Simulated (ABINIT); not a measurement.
# PdPt (R-3m) in ABINIT: reference runs

How does PdPt come out in PBE? The cell is run as given and disturbed.

Program: ABINIT 10.8.3 (patched build). These are calculated values, not measurements. Logs are shortened: lines on timing, memory, paths and dates and some standing lists are left out, and cuts for length are marked. The log counts tension as positive stress, the text compression.

## Step 1: The structure

It takes space group R-3m (No. 166, trigonal). The conventional cell has a = 2.767 Å, b = 2.767 Å, c = 13.681 Å, α = 90.00°, β = 90.00°, γ = 120.00°. Pt (site symmetry -3m) has 6 Pt at 2.77 Å and 6 Pd at 2.78 Å as nearest neighbours. Pd (site symmetry -3m) has 6 Pd at 2.77 Å and 6 Pt at 2.78 Å as nearest neighbours.

The cell comes from a database or a generator and needn't be the stable form of this composition.

## Step 2: Single point, PBE

The input, run.abi:

```
# Pseudopotentials
pp_dirpath "./"
pseudos "Pt.GGA_PBE-JTH.xml, Pd.GGA_PBE-JTH.xml"

# Structure
acell 9.131245444 9.131245444 9.131245444
rprim
     0.2862971529     0.1652937383     0.9437753548
    -0.2862971529     0.1652937383     0.9437753548
     0.0000000000    -0.3305874766     0.9437753548
ntypat 2
znucl 78 46
natom 2
typat 1 2
xcart
     0.0000000000     0.0000000000    12.9267666128
     0.0000000000     0.0000000000     0.0000000000

# Plane-wave basis
ecut 598.650497 eV
pawecutdg 44.0

# k points
kptopt 1
ngkpt 11 11 11
nshiftk 1
shiftk 0.0 0.0 0.0

# Exchange and correlation
ixc 11

# Bands and occupations
nband 18
occopt 3
tsmear 0.05 eV

# SCF cycle
nstep 100
tolvrs 1.0e-9

# Output
iomode 3
prtwf 0
prteig 0
prtebands 0
prtden 1
prtvha 1
prtvclmb 1
prtpot 1
```

Potentials or basis: JTH PAW PBE v2.0.

Run with:

```
$ abinit run.abi > log 2>&1
```

run.abo:

```text
.Version 10.8.3 of ABINIT
 Symmetries : space group R-3 m (#166); Bravais hR (rhombohedral)
================================================================================
 Values of the parameters that define the memory need of the present run
     intxc =       0    ionmov =       0      iscf =      17    lmnmax =      18
     lnmax =       6     mgfft =      40  mpssoang =       3    mqgrid =    3001
     natom =       2  nloc_mem =       2    nspden =       1   nspinor =       1
    nsppol =       1      nsym =      12    n1xccc =       1    ntypat =       2
    occopt =       3   xclevel =       2
       mpw =        1030          nfft =       64000          nkpt =         146
 PAW method is used; the additional fine FFT grid is defined by:
   mgfftf=        60    nfftf =    216000
================================================================================
================================================================================

--------------------------------------------------------------------------------
------------- Echo of variables that govern the present computation ------------
--------------------------------------------------------------------------------
 -outvars: echo values of preprocessed input variables --------
            acell      9.1312454440E+00  9.1312454440E+00  9.1312454440E+00 Bohr
              amu      1.95080000E+02  1.06420000E+02
             ecut      2.20000000E+01 Hartree
                       outvar_i_n : Printing only first  50 k-points.
              ixc          11
                       outvar_i_n : Printing only first  50 k-points.
         kptrlatt       11    0    0      0   11    0      0    0   11
          kptrlen      5.75134906E+01
            natom           2
            nband          18
            ngfft          40      40      40
          ngfftdg          60      60      60
             nkpt         146
            nstep         100
             nsym          12
           ntypat           2
                       prtocc : prtvol=0, do not print more k-points.
           occopt           3
        pawecutdg      4.40000000E+01 Hartree
         pawxcdev           0
        prtebands           0
           prteig           0
           prtpot           1
         prtvclmb           1
           prtvha           1
            prtwf           0
            rprim      2.8629715290E-01  1.6529373830E-01  9.4377535480E-01
                      -2.8629715290E-01  1.6529373830E-01  9.4377535480E-01
                       0.0000000000E+00 -3.3058747660E-01  9.4377535480E-01
          spgroup         166
           tolvrs      1.00000000E-09
           tsmear      1.83746611E-03 Hartree
            typat      1  2
           useylm           1
                       outvars : Printing only first  50 k-points.
           xangst      2.1336814696E-17  2.8758731800E-17  6.8405502975E+00
                      -5.8458264137E-28 -8.5420136028E-28 -1.1402437013E-10
            xcart      4.0320736174E-17  5.4346126830E-17  1.2926766613E+01
[... 165 lines left out ...]
    1      0.00000000000000     0.00000000000000     6.84055029751481
    2     -0.00000000000000    -0.00000000000000    -0.00000000011402

 cartesian forces (hartree/bohr) at end:
    1     -0.00000000000000    -0.00000000000000    -0.00000000000000
    2     -0.00000000000000    -0.00000000000000    -0.00000000000000
 frms,max,avg= 0.0000000E+00 0.0000000E+00   0.000E+00  0.000E+00  0.000E+00 h/b

 cartesian forces (eV/Angstrom) at end:
    1     -0.00000000000000    -0.00000000000000    -0.00000000000000
    2     -0.00000000000000    -0.00000000000000    -0.00000000000000
 frms,max,avg= 0.0000000E+00 0.0000000E+00   0.000E+00  0.000E+00  0.000E+00 e/A
 length scales=  9.131245444000  9.131245444000  9.131245444000 bohr
              =  4.832046992849  4.832046992849  4.832046992849 angstroms
 Fermi (or HOMO) energy (hartree) =   0.37517   Average Vxc (hartree)=  -0.45720
 Eigenvalues (hartree) for nkpt= 146  k points:
 kpt#   1, nband= 18, wtk=  0.00075, kpt=  0.0000  0.0000  0.0000 (reduced coord)
  -2.71852   -1.46143   -1.45229   -1.45229    0.05070    0.15483    0.24793    0.24793
   0.25726    0.26639    0.26639    0.32543    0.32543    0.37596    0.37596    0.38635
   0.61234    0.95069
      occupation numbers for kpt#   1
   2.00000    2.00000    2.00000    2.00000    2.00000    2.00000    2.00000    2.00000
   2.00000    2.00000    2.00000    2.00000    2.00000    0.78834    0.78834    0.00456
   0.00000    0.00000
 prteigrs : prtvol=0 or 1, do not print more k-points.

--- !EnergyTerms
iteration_state     : {dtset: 1, }
comment             : Components of total free energy in Hartree
kinetic             :  2.14270999047749E+01
hartree             :  2.21426845998868E+01
xc                  : -7.19534156986584E+00
Ewald energy        : -1.24853828573633E+02
psp_core            :  1.06262017487714E+01
local_psp           : -7.06010633952315E+01
PAW spherical_terms : -7.38870829674272E+00
internal            : -1.55842955582040E+02
'-kT*entropy'       : -1.33246474870558E-03
total_energy        : -1.55844288046789E+02
total_energy_eV     : -4.24073911627109E+03
...

--- !EnergyTermsDC
iteration_state     : {dtset: 1, }
comment             : '"Double-counting" decomposition of free energy'
band_energy         : -8.89706256534681E+00
Ewald energy        : -1.24853828573633E+02
psp_core            :  1.06262017487714E+01
xc_dc               : -2.10200304614788E+01
PAW spherical_terms : -1.16982488310779E+01
internal            : -1.55842968682765E+02
'-kT*entropy'       : -1.33246474870558E-03
total_energy_dc     : -1.55844301147514E+02
total_energy_dc_eV  : -4.24073947275998E+03
...

--- !EnergyTermsWithPAWCore
iteration_state     : {dtset: 1, }
comment             : 'Components of total free energy, including PAW core contributions'
Total energy        : -2.34597695888015E+04
Total energy DC     : -2.34597696019022E+04
Total energy (eV)   : -6.38372851522596E+05
Total energy DC (eV): -6.38372851879085E+05
...

 Cartesian components of stress tensor (hartree/bohr^3)
  sigma(1 1)= -1.71829001E-04  sigma(3 2)=  0.00000000E+00
  sigma(2 2)= -1.71829004E-04  sigma(3 1)=  0.00000000E+00
  sigma(3 3)= -1.11985798E-04  sigma(2 1)=  0.00000000E+00

-Cartesian components of stress tensor (GPa)         [Pressure=  4.4685E+00 GPa]
- sigma(1 1)= -5.05538375E+00  sigma(3 2)=  0.00000000E+00
- sigma(2 2)= -5.05538384E+00  sigma(3 1)=  0.00000000E+00
- sigma(3 3)= -3.29473594E+00  sigma(2 1)=  0.00000000E+00

== END DATASET(S) ==============================================================
================================================================================

 -outvars: echo values of variables after computation  --------
            acell      9.1312454440E+00  9.1312454440E+00  9.1312454440E+00 Bohr
           etotal     -1.5584430115E+02
            fcart     -0.0000000000E+00 -0.0000000000E+00 -0.0000000000E+00
                      -0.0000000000E+00 -0.0000000000E+00 -0.0000000000E+00
            rprim      2.8629715290E-01  1.6529373830E-01  9.4377535480E-01
                      -2.8629715290E-01  1.6529373830E-01  9.4377535480E-01
                       0.0000000000E+00 -3.3058747660E-01  9.4377535480E-01
           strten     -1.7182900098E-04 -1.7182900409E-04 -1.1198579837E-04
                       0.0000000000E+00  0.0000000000E+00  0.0000000000E+00
           xangst      2.1336814696E-17  2.8758731800E-17  6.8405502975E+00
                      -5.8458264137E-28 -8.5420136028E-28 -1.1402437013E-10
             xred      4.9999999999E-01  4.9999999999E-01  4.9999999999E-01
                      -8.3344442459E-12 -8.3344442459E-12 -8.3344442459E-12
 Calculation completed.
```

Wall time 6.6 min (1 thread of Arm Neoverse V2, shared host); peak memory 0.31 GiB.

What came out:

```yaml
Free_energy: -4240.7395 eV
Pressure: 4.5 GPa
Band_gap_on_the_k_mesh: none (metal or under the smearing width)
Valence_electrons_inside_the_program's_atomic_spheres: Pt 8.57; Pd 16.94
```

Levels at points of the mesh, in eV from the Fermi level:
```csv
k point,band 10,band 11,band 12,band 13,band 14,band 15,band 16,band 17,band 18
"(0.00, 0.00, 0.00)",-2.96,-2.96,-1.35,-1.35,0.02,0.02,0.30,6.45,15.66
```

Spin-orbit coupling is left out, which matters for the levels of Pt.

## Step 3: Single point, PBE (atoms moved at random, drawn with an rms of 0.05 Å)

The input, run.abi:

```
# Pseudopotentials
pp_dirpath "./"
pseudos "Pt.GGA_PBE-JTH.xml, Pd.GGA_PBE-JTH.xml"

# Structure
acell 3*1.0 Angstrom
rprim
     1.3834012978     0.7987071117     4.5603668681
    -1.3834012978     0.7987071117     4.5603668681
     0.0000000000    -1.5974142234     4.5603668681
ntypat 2
znucl 78 46
natom 2
typat 1 2
xred
     0.5014910000     0.4991010000     0.5049460000
    -0.0127130000     0.0100500000     0.0033890000
chkprim 0
chksymtnons 0
tolsym 1.0e-6

# Plane-wave basis
ecut 22.0
pawecutdg 44.0

# k points
kptopt 1
ngkpt 11 11 11
nshiftk 1
shiftk 0.0 0.0 0.0

# Exchange and correlation
ixc 11

# Bands and occupations
nband 18
occopt 3
tsmear 0.00183747

# SCF cycle
nstep 100
tolvrs 1.0e-9

# Output
iomode 3
prtwf 0
prtden 0
prteig 0
prtebands 0
enunit 2
```

Potentials or basis: JTH PAW PBE v2.0.

Run with:

```
$ abinit run.abi > log 2>&1
```

run.abo:

```text
.Version 10.8.3 of ABINIT
 Symmetries : space group P1 (#  1); Bravais aP (primitive triclinic)
================================================================================
 Values of the parameters that define the memory need of the present run
     intxc =       0    ionmov =       0      iscf =      17    lmnmax =      18
     lnmax =       6     mgfft =      40  mpssoang =       3    mqgrid =    3001
     natom =       2  nloc_mem =       2    nspden =       1   nspinor =       1
    nsppol =       1      nsym =       1    n1xccc =       1    ntypat =       2
    occopt =       3   xclevel =       2
       mpw =        1030          nfft =       64000          nkpt =         666
 PAW method is used; the additional fine FFT grid is defined by:
   mgfftf=        60    nfftf =    216000
================================================================================
================================================================================

--------------------------------------------------------------------------------
------------- Echo of variables that govern the present computation ------------
--------------------------------------------------------------------------------
 -outvars: echo values of preprocessed input variables --------
            acell      1.8897261259E+00  1.8897261259E+00  1.8897261259E+00 Bohr
              amu      1.95080000E+02  1.06420000E+02
          chkprim           0
      chksymtnons           0
             ecut      2.20000000E+01 Hartree
           enunit           2
                       outvar_i_n : Printing only first  50 k-points.
              ixc          11
                       outvar_i_n : Printing only first  50 k-points.
         kptrlatt       11    0    0      0   11    0      0    0   11
          kptrlen      5.75134907E+01
            natom           2
            nband          18
            ngfft          40      40      40
          ngfftdg          60      60      60
             nkpt         666
            nstep         100
             nsym           1
           ntypat           2
                       prtocc : prtvol=0, do not print more k-points.
           occopt           3
        pawecutdg      4.40000000E+01 Hartree
         pawxcdev           0
           prtden           0
        prtebands           0
           prteig           0
            prtwf           0
            rprim      1.3834012978E+00  7.9870711170E-01  4.5603668681E+00
                      -1.3834012978E+00  7.9870711170E-01  4.5603668681E+00
                       0.0000000000E+00 -1.5974142234E+00  4.5603668681E+00
          spgroup           1
[... 202 lines left out ...]
 Eigenvalues (   eV  ) for nkpt= 666  k points:
 kpt#   1, nband= 18, wtk=  0.00075, kpt=  0.0000  0.0000  0.0000 (reduced coord)
 -73.97486  -39.76832  -39.51942  -39.51856    1.37946    4.21278    6.74615    6.74711
   6.99890    7.24805    7.24932    8.85133    8.85747   10.22594   10.23143   10.51495
  16.65940   25.87299
 prteigrs : prtvol=0 or 1, do not print more k-points.

--- !EnergyTerms
iteration_state     : {dtset: 1, }
comment             : Components of total free energy in Hartree
kinetic             :  2.14276883089866E+01
hartree             :  2.21517717349315E+01
xc                  : -7.19550840460271E+00
Ewald energy        : -1.24844080778286E+02
psp_core            :  1.06262017254149E+01
local_psp           : -7.06203355880583E+01
PAW spherical_terms : -7.38853888181081E+00
internal            : -1.55842801883425E+02
'-kT*entropy'       : -1.33225128130232E-03
total_energy        : -1.55844134134707E+02
total_energy_eV     : -4.24073492810997E+03
...

--- !EnergyTermsDC
iteration_state     : {dtset: 1, }
comment             : '"Double-counting" decomposition of free energy'
band_energy         : -8.89746218057869E+00
Ewald energy        : -1.24844080778286E+02
psp_core            :  1.06262017254149E+01
xc_dc               : -2.10290702222788E+01
PAW spherical_terms : -1.16983957566184E+01
internal            : -1.55842807212348E+02
'-kT*entropy'       : -1.33225128130232E-03
total_energy_dc     : -1.55844139463629E+02
total_energy_dc_eV  : -4.24073507311733E+03
...

--- !EnergyTermsWithPAWCore
iteration_state     : {dtset: 1, }
comment             : 'Components of total free energy, including PAW core contributions'
Total energy        : -2.34597694348894E+04
Total energy DC     : -2.34597694402183E+04
Total energy (eV)   : -6.38372847334435E+05
Total energy DC (eV): -6.38372847479443E+05
...

 Cartesian components of stress tensor (hartree/bohr^3)
  sigma(1 1)= -1.73502993E-04  sigma(3 2)=  1.28695076E-06
  sigma(2 2)= -1.73400376E-04  sigma(3 1)= -2.23239575E-06
  sigma(3 3)= -1.17649628E-04  sigma(2 1)=  1.46286001E-06

-Cartesian components of stress tensor (GPa)         [Pressure=  4.5559E+00 GPa]
- sigma(1 1)= -5.10463428E+00  sigma(3 2)=  3.78633986E-02
- sigma(2 2)= -5.10161520E+00  sigma(3 1)= -6.56793505E-02
- sigma(3 3)= -3.46137157E+00  sigma(2 1)=  4.30388274E-02

== END DATASET(S) ==============================================================
================================================================================

 -outvars: echo values of variables after computation  --------
            acell      1.8897261259E+00  1.8897261259E+00  1.8897261259E+00 Bohr
           etotal     -1.5584413946E+02
            fcart     -1.7623503120E-03  7.2918920598E-07 -4.9600433355E-03
                       1.7623503120E-03 -7.2918920598E-07  4.9600433355E-03
            rprim      1.3834012978E+00  7.9870711170E-01  4.5603668681E+00
                      -1.3834012978E+00  7.9870711170E-01  4.5603668681E+00
                       0.0000000000E+00 -1.5974142234E+00  4.5603668681E+00
           strten     -1.7350299265E-04 -1.7340037619E-04 -1.1764962837E-04
                       1.2869507608E-06 -2.2323957499E-06  1.4628600097E-06
           xangst      3.3063291017E-03 -7.4279761388E-03  6.8658056139E+00
                      -3.1490363742E-02 -7.5405938416E-03  3.3108263462E-03
             xred      5.0149100000E-01  4.9910100000E-01  5.0494600000E-01
                      -1.2713000000E-02  1.0050000000E-02  3.3890000000E-03
 Calculation completed.
```

It took 31 min on 1 thread of Arm Neoverse V2, shared host; peak memory 0.59 GiB.

Results:

```yaml
Free_energy: -4240.7351 eV
Pressure: 4.6 GPa
Largest_force: 0.271 eV/Å
Band_gap_on_the_k_mesh: none (metal or under the smearing width)
Valence_electrons_inside_the_program's_atomic_spheres: Pt 8.58; Pd 16.93
```

Forces on the atoms (eV/Å):
```
Pt  -0.091  0.000 -0.255
Pd   0.091  0.000  0.255
```

Levels at points of the mesh, in eV from the Fermi level:
| k point | band 10 | band 11 | band 12 | band 13 | band 14 | band 15 | band 16 | band 17 | band 18 |
| --- | --- | --- | --- | --- | --- | --- | --- | --- | --- |
| (0.00, 0.00, 0.00) | -2.96 | -2.96 | -1.36 | -1.35 | 0.02 | 0.02 | 0.31 | 6.45 | 15.66 |
